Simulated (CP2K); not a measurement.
HgS in CP2K: the effect of functional

The system is HgS.

```
Hg S
1.0
     4.13778    0.00000    0.00000
     2.06889    3.58342    0.00000
     2.06889    1.19447    3.37848
Hg S
1 1
Cartesian
  0.0000 0.0000 0.0000
  6.2067 3.5834 2.5339
```

Measurements of this composition are mostly on another form, of space group No. 152.

Alike in all runs:

| Property | Result |
| --- | --- |
| Program | CP2K 2026.2 |
| Task | band structure |
| Potentials or basis | POTENTIAL_UZH Hg GTH-PBE-q12, S GTH-PBE-q6; TZVP-MOLOPT-PBE-GTH basis |
| Density cutoff | 9184 eV |
| k mesh | 8 × 8 × 8 |
| Occupations | fermi-dirac, width 0.05 eV |
| Spin | no spin polarisation |

```csv
functional,pressure (GPa)
PBE,5.1
LDA,?
PBEsol,2.0
AM05,2.4
BLYP,9.4
BEEF-vdW,6.9
r2SCAN,1.6
```

Q: What does the run with functional LDA give?

A: Pressure 0.6 GPa.

Caveats: the basis of atomic orbitals isn't converged, which shifts pressures, moduli and gaps; the potentials were made for another functional, which shifts forces and pressure (some runs).

Time and hardware: 7 timed runs behind this (inputs of 2 atoms) needed 34 to 73 s of wall time each (median 36 s), on one thread of Arm Neoverse V2. Among them: AM05 band structure, 34 s; r2SCAN band structure, 73 s. The times give a sense of scale, and aren't a controlled comparison. The hosts were shared, so the times are rough.
